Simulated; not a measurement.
## Strain response of YSe

The calculation used DFT PBEsol, scalar-relativistic, plane waves, PAW. Run with 420 eV cutoff, 10×10×8 k-mesh, Gaussian smearing of 0.10 eV, no spin polarisation.

The relaxed crystal:

```
Y Se
1.0
     2.84449    2.84449    0.00000
    -2.84449    2.84449    0.00000
     0.00000    0.00000    5.68898
Y Se
2 2
Direct
  0.00000 0.00000 0.00000
  0.50000 0.50000 0.50000
  0.50000 0.50000 0.00000
  0.00000 0.00000 0.50000
```

Deformation: uniaxial strain along a, with the lengths of b and c and the atoms relaxed and the angles held, all within the symmetry that the strain leaves. Energies are extrapolated to zero smearing. On this cell's mesh the reference holds a stress of up to 0.28 GPa.

**Question.** Give the structure at -3.0 %.

**Answer.**
```
Y Se
1.0
     2.75915    2.75915    0.00000
    -2.91111    2.91111    0.00000
     0.00000    0.00000    5.70132
Y Se
2 2
Cartesian
  0.0000 0.0000 0.0000
  -0.0760 2.8351 2.8507
  -0.0760 2.8351 0.0000
  0.0000 0.0000 2.8507
```
Space group Immm (71), 2.8 meV/atom over the relaxed crystal.

Wall time of the runs with 4 atoms in the input, where recorded: PBEsol single point, 8.7 s; PBEsol cell relaxation (5 runs), 92 s to 2.1 min each. They ran on one thread (processor not recorded). This isn't a like-for-like benchmark. The program was a development build.
